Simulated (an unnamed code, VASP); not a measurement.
# Na2S: VASP beside the unnamed code

```xyz
3
Lattice="0.0000 3.2198 3.2198 3.2198 0.0000 3.2198 3.2198 3.2198 0.0000" Properties=species:S:1:pos:R:3 pbc="T T T"
Na    1.6099    1.6099    1.6099
Na    4.8297    4.8297    4.8297
S     0.0000    0.0000    0.0000
```

The cell comes from a database or a generator and needn't be the stable form of this composition.

Alike in both runs: functional PBE; dispersion D3(BJ); k mesh 6 × 6 × 6; occupations gaussian, width 0.02 eV; no spin polarisation.

The unnamed code relaxed the structure, and its values are those at the end. VASP's run is a single point on that final structure, the one shown.

```csv
,VASP,unnamed code
version,VASP 6.6.1,unnamed code
potentials or method,"VASP PAW PBE potentials, release 64 (Na_pv, S)","scalar-relativistic, plane waves, PAW"
plane-wave cutoff (eV),520,420
valence electrons in the cell,20,24
```

|  | VASP | unnamed code | unnamed code less VASP |
| --- | --- | --- | --- |
| gap on the k mesh at the Fermi level (eV) | 2.64 | 2.65 | +0.002 |
| least direct gap on the mesh (eV) | 2.64 | 2.65 | +0.002 |
| pressure (GPa) | 0.1 | 0.0 | -0.04 |

With one functional, cell and mesh, what is left measures potentials, basis and numerics. The two sets of potentials don't hold the same shells in valence.

As with any semilocal functional, this PBE gap is likely too small.
